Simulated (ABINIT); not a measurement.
Crystal: AlAs.

```
CELL_PARAMETERS angstrom
0.00000 2.83040 2.83040
2.83040 0.00000 2.83040
2.83040 2.83040 0.00000
ATOMIC_POSITIONS crystal
As 0.75000 0.75000 0.75000
Al 0.00000 0.00000 0.00000
```

Base run:

| Quantity | Value |
| --- | --- |
| Program | ABINIT 10.8.3 (patched build) |
| Functional | PBE0 |
| Potentials or basis | SG15 NC PBE v1.2 |
| Cutoff | 816 eV |
| k mesh | 6 × 6 × 6 |
| Occupations | fixed |
| Spin | no spin polarisation |

Its results: band gap on the k mesh 2.67 eV, indirect (least direct gap 3.40 eV).

Task: The run is repeated on the same cell with these changes: functional from PBE0 to PBE. What comes out?

Result: Band gap on the k mesh 1.42 eV, indirect (least direct gap 2.03 eV).

PBE0 gives the wider gap, since exact exchange removes part of the self-interaction.

A k mesh can miss the band edges.

Wall times with 2 atoms in the input: PBE single point, 2.2 s; PBE0 single point, 24 min. They ran on 8 MPI ranks of Arm Neoverse V2. This isn't a like-for-like benchmark. The hosts were shared, so the times are rough.
